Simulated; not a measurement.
Crystal: Re.

```
CELL_PARAMETERS angstrom
2.76080 0.00000 0.00000
-1.38040 2.39092 0.00000
0.00000 0.00000 4.45820
ATOMIC_POSITIONS crystal
Re 0.66667 0.33333 0.75000
Re 0.33333 0.66667 0.25000
```

Base run:

| Quantity | Value |
| --- | --- |
| Program | unnamed code |
| Functional | PBEsol |
| Potentials or basis | all-electron LAPW, scalar-relativistic |
| Cutoff | 281 eV (chosen from the basis error) |
| Basis error allowed | 0.001 eV/atom |
| k mesh | 11 × 11 × 6 |
| Occupations | fermi-dirac, width 0.05 eV |
| Spin | no spin polarisation |

Its results: pressure -4.1 GPa.

**Question.** After a change of settings the same cell gave: pressure 6.1 GPa. Which change was it?
A. functional from PBEsol to BLYP
B. functional from PBEsol to PBE
C. functional from PBEsol to RPBE
D. functional from PBEsol to r2SCAN

**Answer.** B.

PBE binds less tightly than PBEsol, so the same cell stands under more pressure.

Time and hardware: 7 timed runs behind this (inputs of 2 atoms) took 31 to 36 s of wall time each (median 32 s), on one thread of Arm Neoverse V2. The hosts were shared, so the times are rough. The program was a development build.
